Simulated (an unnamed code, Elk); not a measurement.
**P L2,3-edge absorption of AlP**

```
CELL_PARAMETERS angstrom
0.00000 2.72550 2.72550
2.72550 0.00000 2.72550
2.72550 2.72550 0.00000
ATOMIC_POSITIONS crystal
Al 0.00000 0.00000 0.00000
P 0.75000 0.75000 0.75000
```

Atom numbers follow the list: Al1, P2.

The cell is COD entry 9008831, as deposited and not checked against the literature; nothing was relaxed. It is an old determination, and later ones may differ.

Level of theory: DFT, PBE, all-electron APW+lo, Dirac cores, scalar-relativistic bands with second-variational spin-orbit coupling (Elk 11.2.3 with local patches).

Sampling and basis: a Γ-centred 10×10×10 k mesh, Fermi–Dirac smearing of 0.272 eV, R·Kmax = 8 on the mean sphere radius, lmax = 10, no spin polarisation; Elk's stock basis has no local orbital for empty d or f shells, so empty levels can lie too high; the unnamed code's LAPW agrees with Elk's plain run of this crystal within 0.15 eV in the gap (where the two part, Elk's levels and gaps are left out); second-variational spin–orbit splittings of p shells run somewhat low.

The P 2p shell is put among the bands by a local orbital, and Im ε is summed over dipole transitions between independent particles: no core hole and no many-body shifts, Lorentzian width 0.27 eV, then smoothed by a Gaussian of σ = 0.45 eV. The mean is that of the xx, yy and zz components. Energies count from the threshold (the core level to the lowest empty state), 119 eV on the Kohn–Sham scale; measured edges lie higher. Transitions from the deeper spin–orbit partner start 0.9 eV higher, and overlap the range shown. Heights depend on the basis. Peak positions grow less certain, by 1 to 2 eV, past some 12 eV over an onset, and fine ripples come from the finite k mesh.

Intensity scaled to 100 at the maximum of the mean:

```tsv
E − threshold (eV)	mean
-1.5	5
-1.0	6
-0.6	7
-0.1	11
0.4	18
0.8	30
1.3	49
1.8	69
2.3	83
2.7	93
3.2	99
3.7	100
4.1	97
4.6	92
5.1	85
5.5	81
6.0	80
6.5	78
6.9	75
7.4	73
7.9	72
8.4	72
8.8	69
9.3	65
9.8	63
10.2	64
10.7	68
11.2	72
11.6	79
12.1	88
12.6	88
13.0	83
13.5	77
14.0	73
14.4	70
14.9	69
15.4	67
15.9	65
16.3	66
16.8	70
17.3	74
17.7	75
```

Problem. List the distinct peaks of the mean spectrum (prominence of 5 units or more within this range), on the full energy grid.

Solution. 3.5 eV (100), 12.3 eV (89).

Wall time of the runs with 2 atoms in the input: unnamed code, 20 s. They ran on one thread of Arm Neoverse N1 or Arm Neoverse V1 (where recorded). Some hosts were shared with other jobs. The unnamed code was a development build.
